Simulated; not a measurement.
The calculation used DFT, PBE, PAW with the program's default frozen-core files, scalar-relativistic.

Fixed geometries (conventional cell, sites, source; prototypes and MP cells may be hypothetical) and settings:

PtS: F-43m, a = 5.41 Å, b = 5.41 Å, c = 5.41 Å, α = 90.00°, β = 90.00°, γ = 90.00°; Pt 4a (0.000 0.000 0.000), S 4d (0.250 0.250 0.750); zincblende type, relaxed by us; 12×12×12 k mesh, smearing 0.03 eV, no spin
FeS: F-43m, a = 4.94 Å, b = 4.94 Å, c = 4.94 Å, α = 90.00°, β = 90.00°, γ = 90.00°; Fe 4a (0.000 0.000 0.000), S 4d (0.250 0.250 0.750); zincblende type, relaxed by us; 14×14×14 k mesh, smearing 0.08 eV, cell moment 0.4 μB from parallel starts
MgS: F-43m, a = 5.70 Å, b = 5.70 Å, c = 5.70 Å, α = 90.00°, β = 90.00°, γ = 90.00°; Mg 4a (0.000 0.000 0.000), S 4d (0.250 0.250 0.750); zincblende type, relaxed by us; 13×13×13 k mesh, smearing 0.05 eV, no spin
BaS: F-43m, a = 7.03 Å, b = 7.03 Å, c = 7.03 Å, α = 90.00°, β = 90.00°, γ = 90.00°; Ba 4a (0.000 0.000 0.000), S 4d (0.250 0.250 0.750); zincblende type, relaxed by us; 9×9×9 k mesh, smearing 0.08 eV, no spin
HgS: F-43m, a = 5.86 Å, b = 5.86 Å, c = 5.86 Å, α = 90.00°, β = 90.00°, γ = 90.00°; Hg 4a (0.000 0.000 0.000), S 4c (0.250 0.250 0.250); COD 1011368, reported; 8×8×8 k mesh, smearing 0.02 eV, no spin
NaYbS2: R-3m, a = 3.91 Å, b = 3.91 Å, c = 20.00 Å, α = 90.00°, β = 90.00°, γ = 120.00°; Na 3b (0.667 0.333 0.833), Yb 3a (0.000 0.000 0.000), S 6c (0.333 0.667 0.927); COD 1537918, reported; 12×12×12 k mesh, smearing 0.05 eV, no spin

Where the f shell is localised, expect the real compound to differ from this run without U.

Semilocal functionals give too small gaps and can close them; gaps under 0.4 eV may also close off the mesh.

Spin–orbit coupling is left out, though it moves levels of the heavy atoms by tenths of an eV or more.

Question: Order by the Bader charge on S, lowest value first.
A. FeS (F-43m)
B. MgS (F-43m)
C. PtS (F-43m)
D. BaS (F-43m)
E. HgS (F-43m)
F. NaYbS2 (R-3m)

Answer: B (-1.63 e), D (-1.42 e), F (-1.27 e), A (-0.68 e), E (-0.53 e), C (-0.21 e).

Cost: 6 timed runs behind this (inputs of 2 to 4 atoms) took 11 to 35 s of wall time each (median 21 s), on one thread of AMD EPYC 9R45 (Zen 5) or Intel Xeon Platinum 8488C (Sapphire Rapids), where recorded. Launch command of the longest: `dft run input.yaml --threads 1 --pin off --max-ram 3072MiB --backend cpu --events-out ev --progress --plain --runs-dir out`. Some hosts were shared with other jobs. The program was a development build.
